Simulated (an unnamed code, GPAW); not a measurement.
## A script for PbBrF (GLLB-SC)

These are simulated results from GPAW 26.7.0, not measurements. The cell began as a measured structure and was relaxed with r2SCAN+rVV10 in plane waves (unnamed code). All runs are without spin polarisation.

Space group P4/nmm (No. 129), tetragonal; conventional cell a = 4.170 Å, c = 7.555 Å, 21.90 Å³ an atom. Pb has 4 F at 2.54 Å and 4 Br at 3.18 Å; Br has 4 Pb at 3.18 Å and 4 F at 3.37 Å; F has 4 Pb at 2.54 Å and 4 Br at 3.37 Å.

GLLB-SC is a model potential. Its fundamental gap is the Kohn-Sham gap plus a derivative discontinuity, which the script evaluates at the band edges among the listed k points. Its total energy isn't variational and serves nothing here.

The script, run.py:

```python
import json
from ase import Atoms
from gpaw import GPAW, PW, FermiDirac

atoms = Atoms(['Pb', 'Pb', 'Br', 'Br', 'F', 'F'],
              cell=[[4.17046765, 0.0, 0.0], [0.0, 4.17046765, 0.0], [0.0, 0.0, 7.5554073]],
              scaled_positions=[[0.0, 0.5, 0.191766726], [0.5, 0.0, 0.808233274], [0.0, 0.5, 0.650384114], [0.5, 0.0, 0.349615886], [0.5, 0.5, 0.0], [0.0, 0.0, 0.0]],
              pbc=True)
calc = GPAW(mode=PW(400), xc='GLLBSC', kpts={'size': (4, 4, 2), 'gamma': True},
            occupations=FermiDirac(0.02), maxiter=100, legacy_gpaw=True, txt='gpaw.txt')
atoms.calc = calc
res = {'energy': atoms.get_potential_energy(force_consistent=True)}
res['electrons'] = calc.get_number_of_electrons()
res['k'] = calc.get_ibz_k_points().tolist()
res['levels'] = [calc.get_eigenvalues(kpt=i).tolist() for i in range(len(res['k']))]
points = [[0.0, 0.0, 0.0], [0.0, 0.5, 0.0], [0.5, 0.5, 0.0], [0.0, 0.0, 0.5], [0.0, 0.5, 0.5], [0.5, 0.5, 0.5]]
bands = calc.fixed_density(kpts=points, symmetry='off', nbands=round(res['electrons']) // 2 + 6, convergence={'bands': -2}, txt='bands.txt')
res['points'] = [bands.get_eigenvalues(kpt=i).tolist() for i in range(len(points))]
homo, lumo = bands.get_homo_lumo()
potential = calc.hamiltonian.xc.response.calculate_discontinuity_potential(homo, lumo)
res['discontinuity'] = bands.hamiltonian.xc.response.calculate_discontinuity(potential)
json.dump(res, open('results.json', 'w'))
print('free energy (eV):', round(res['energy'], 5))
```

Command: `python run.py`.

The log gpaw.txt, trimmed of paths, versions and times, then the last line on the terminal. An iter line gives the energy in eV and the logarithms of the changes of orbitals (plane waves alone) and density (c: converged):

```
___ ___ ___ _ _ _
 |   |   |_  | | | |

 | | | | | . | | | |

 |__ |  _|___|_____|  26.7.0
 |___|_|

Input parameters:
  kpts: {gamma: True,
         size: (4, 4, 2)}
  maxiter: 100
  mode: {ecut: 400.0,
         name: pw}
  occupations: {fixmagmom: False,
                name: fermi-dirac,
                width: 0.02}
  xc: GLLBSC

System changes: positions, numbers, cell, pbc, initial_charges, initial_magmoms

Initialize ...

species:
  Pb:
    name:    Lead
    Z:       82.0
    valence: 14
    core:    68
    charge:  0.0  # [|e|]
    compensation charges:
      type: gauss
      rc: 0.38  # [Å]
      lmax: 2
    cutoffs:
      filter: 2.36  # [Å]
      core: 2.43  # [Å]
    projectors
    | kind |    occ | energy [eV] | rcut [Å] |

    |------|--------|-------------|----------|

    |   6s |  2.000 |     -13.011 |    1.259 |

    |   6p |  2.000 |      -4.841 |    1.275 |

    |   5d | 10.000 |     -22.546 |    1.217 |

    |    s |        |      14.200 |    1.259 |

    |    p |        |      22.370 |    1.275 |

    |    d |        |       4.665 |    1.217 |

    Using partial waves for Pb as LCAO basis

  Br:
    name:    Bromine
    Z:       35.0
    valence: 7
    core:    28
    charge:  0.0  # [|e|]
    compensation charges:
      type: gauss
      rc: 0.35  # [Å]
      lmax: 2
    cutoffs:
      filter: 1.98  # [Å]
      core: 2.38  # [Å]
    projectors
    | kind |    occ | energy [eV] | rcut [Å] |

    |------|--------|-------------|----------|

    |   4s |  2.000 |     -23.401 |    1.111 |

    |   4p |  5.000 |     -11.410 |    1.111 |

    |    s |        |       3.810 |    1.111 |

    |    p |        |      15.801 |    1.111 |

    |    d |        |       0.000 |    1.111 |

    Using partial waves for Br as LCAO basis

  F:
    name:    Fluorine
    Z:       9.0
    valence: 7
    core:    2
    charge:  0.0  # [|e|]
    compensation charges:
      type: gauss
      rc: 0.20  # [Å]
      lmax: 2
    cutoffs:
      filter: 1.14  # [Å]
      core: 0.74  # [Å]
    projectors
    | kind |    occ | energy [eV] | rcut [Å] |

    |------|--------|-------------|----------|

    |   2s |  2.000 |     -36.122 |    0.635 |

    |   2p |  5.000 |     -16.598 |    0.635 |

    |    s |        |      -8.911 |    0.635 |

    |    p |        |      10.613 |    0.635 |

    |    d |        |       0.000 |    0.635 |

    Using partial waves for F as LCAO basis

Reference energy: -1281374.823127  # eV

Spin-paired calculation

Convergence criteria:
 Maximum [total energy] change in last 3 cyles: 0.0005 eV / valence electron
 Maximum integral of absolute [dens]ity change: 0.0001 electrons / valence electron
 Maximum integral of absolute [eigenst]ate change: 4e-08 eV^2 / valence electron
 Maximum number of scf [iter]ations: 100
 (Square brackets indicate name in SCF output, whereas a 'c' in
 the SCF output indicates the quantity has converged.)

Symmetries present (total): 8

  ( 1  0  0)  ( 1  0  0)  ( 0  1  0)  ( 0  1  0)  ( 0 -1  0)  ( 0 -1  0)
  ( 0  1  0)  ( 0 -1  0)  ( 1  0  0)  (-1  0  0)  ( 1  0  0)  (-1  0  0)
  ( 0  0  1)  ( 0  0  1)  ( 0  0 -1)  ( 0  0 -1)  ( 0  0 -1)  ( 0  0 -1)

  (-1  0  0)  (-1  0  0)
  ( 0  1  0)  ( 0 -1  0)
  ( 0  0  1)  ( 0  0  1)

32 k-points: 4 x 4 x 2 Monkhorst-Pack grid + [1/8,1/8,1/4]
12 k-points in the irreducible part of the Brillouin zone
       k-points in crystal coordinates                weights
   0:     0.00000000    0.00000000    0.00000000          1/32
   1:     0.00000000    0.00000000    0.50000000          1/32
   2:     0.25000000    0.00000000    0.00000000          4/32
   3:     0.25000000    0.00000000    0.50000000          4/32
   4:     0.25000000    0.25000000    0.00000000          4/32
   5:     0.25000000    0.25000000    0.50000000          4/32
   6:     0.50000000    0.00000000    0.00000000          2/32
   7:     0.50000000    0.00000000    0.50000000          2/32
   8:     0.50000000    0.25000000    0.00000000          4/32
   9:     0.50000000    0.25000000    0.50000000          4/32
          ...
  11:     0.50000000    0.50000000    0.50000000          1/32

Wave functions: Plane wave expansion
  Cutoff energy: 400.000 eV
  Number of coefficients (min, max): 2368, 2424
  Pulay-stress correction: 0.000000 eV/Ang^3 (de/decut=0.000000)
  Using FFTW library
  ScaLapack parameters: grid=1x1, blocksize=None
  Wavefunction extrapolation:
    Improved wavefunction reuse through dual PAW basis

Occupation numbers: Fermi-Dirac:
  width: 0.0200  # eV

Eigensolver
   Davidson(niter=2)

Densities:
  Coarse grid: 20*20*35 grid
  Fine grid: 40*40*70 grid
  Total Charge: 0.000000

Density mixing:
  Method: separate
  Backend: msr1
  Linear mixing parameter: 0.05
  old densities: 10
  Width of damping distribution: 1.1
  Damping of long wavelength oscillations: 20

Hamiltonian:
  XC and Coulomb potentials evaluated on a 40*40*70 grid
  Using the GLLBSC Exchange-Correlation functional
  External potential:
    NoExternalPotential

XC parameters: GLLBSC functional being used consists of
  -----------------------------------------------------------------------
  | Weight | Module     | Description                                   |

  -----------------------------------------------------------------------
  |  1.000 | SCREENING  | GGA_X_PBE_SOL with 2 nearest neighbor stencil |

  |  1.000 | RESPONSE   | eps=0.0500 eV                                 |

  |  1.000 | XC         | GGA_C_PBE_SOL with 2 nearest neighbor stencil |

  -----------------------------------------------------------------------

Total number of cores used: 1

Number of atoms: 6
Number of atomic orbitals: 34
Number of bands in calculation: 34
Number of valence electrons: 56
Bands to converge: occupied

... initialized

Initializing position-dependent things.

Density initialized from atomic densities
Creating initial wave functions:
  34 bands from LCAO basis set

    .---------.
   /|         |

  / |         |

 *  |         |

 |  |         |

 | Br Pb      |

 |  |         |

 |  |         |

 |  |         |

 | Pb-Br------.
 | /    F    /
 |/         /
 F---------*
Positions:
   0 Pb     0.000000    2.085234    1.448876    ( 0.0000,  0.0000,  0.0000)
   1 Pb     2.085234    0.000000    6.106532    ( 0.0000,  0.0000,  0.0000)
   2 Br     0.000000    2.085234    4.913917    ( 0.0000,  0.0000,  0.0000)
   3 Br     2.085234    0.000000    2.641490    ( 0.0000,  0.0000,  0.0000)
   4 F      2.085234    2.085234    0.000000    ( 0.0000,  0.0000,  0.0000)
   5 F      0.000000    0.000000    0.000000    ( 0.0000,  0.0000,  0.0000)

Unit cell:
           periodic     x           y           z      points  spacing
  1. axis:    yes    4.170468    0.000000    0.000000    20     0.2085
  2. axis:    yes    0.000000    4.170468    0.000000    20     0.2085
  3. axis:    yes    0.000000    0.000000    7.555407    35     0.2159

  Lengths:   4.170468   4.170468   7.555407
  Angles:   90.000000  90.000000  90.000000

Effective grid spacing dv^(1/3) = 0.2109

iter:   1   -31.373515
iter:   2   -27.415831   -0.84  -1.16
iter:   3   -25.236931   -1.28  -1.19
iter:   4   -23.099646   -1.59  -1.43
iter:   5   -23.910899   -1.92  -1.61
iter:   6   -22.657928   -2.47  -1.77
iter:   7   -22.820574   -3.58  -2.22
iter:   8   -22.769830   -3.41  -2.26
iter:   9   -22.736972   -4.21  -2.61
iter:  10   -22.760311   -4.48  -2.79
iter:  11   -22.741506c  -4.76  -3.09
iter:  12   -22.736557c  -5.17  -3.62
iter:  13   -22.737764c  -6.48  -4.13c
iter:  14   -22.738577c  -7.34  -4.63c
iter:  15   -22.738310c  -8.06c -4.82c

Converged after 15 iterations.

Energy contributions relative to reference atoms: (reference = -1281374.823127)

Kinetic:        +99.958274
Potential:      -91.778157
External:        +0.000000
XC:             -31.391223
Entropy (-ST):   -0.000000
Local:           +0.472796
SIC:             +0.000000
--------------------------
Free energy:    -22.738310
Extrapolated:   -22.738310

GLLBSC response reference energy: 2.04891 eV (from HOMO)

Showing only first 2 kpts
 Kpt  Band  Eigenvalues  Occupancy
  0    26      1.09591    2.00000
  0    27      1.74566    2.00000
  0    28      6.34906    0.00000
  0    29      7.32177    0.00000

  1    26      1.23722    2.00000
  1    27      2.04901    2.00000
  1    28      5.33665    0.00000
  1    29      7.05690    0.00000

Fermi level: 2.81329

Gap: 3.288 eV
Transition (v -> c):
  (s=0, k=1, n=27, [0.00, 0.00, 0.50]) -> (s=0, k=1, n=28, [0.00, 0.00, 0.50])
No difference between direct/indirect transitions

free energy (eV): -22.73831
```

The gap in the log is over the mesh alone; results.json adds the listed points. GLLB-SC gives a gap of 4.60 eV (3.288 eV Kohn-Sham over the listed points plus 1.310 eV discontinuity). On the same cell, plane-wave PBE (unnamed code, 6×6×4 k points and the special points) gives a gap of 2.54 eV and r2SCAN a gap of 2.97 eV; on shared hosts these took about 9.7 and 23 core-seconds on the 6-atom cell. Spin-orbit coupling, left out in all these runs, can cut or reorder the gap by tenths of an eV, up to about 1 eV with Pb or Bi.

Spin-orbit coupling is left out; in compounds of Pb, Bi, Tl or Hg it can lower a gap by up to about 1 eV, split its edges or invert the bands.
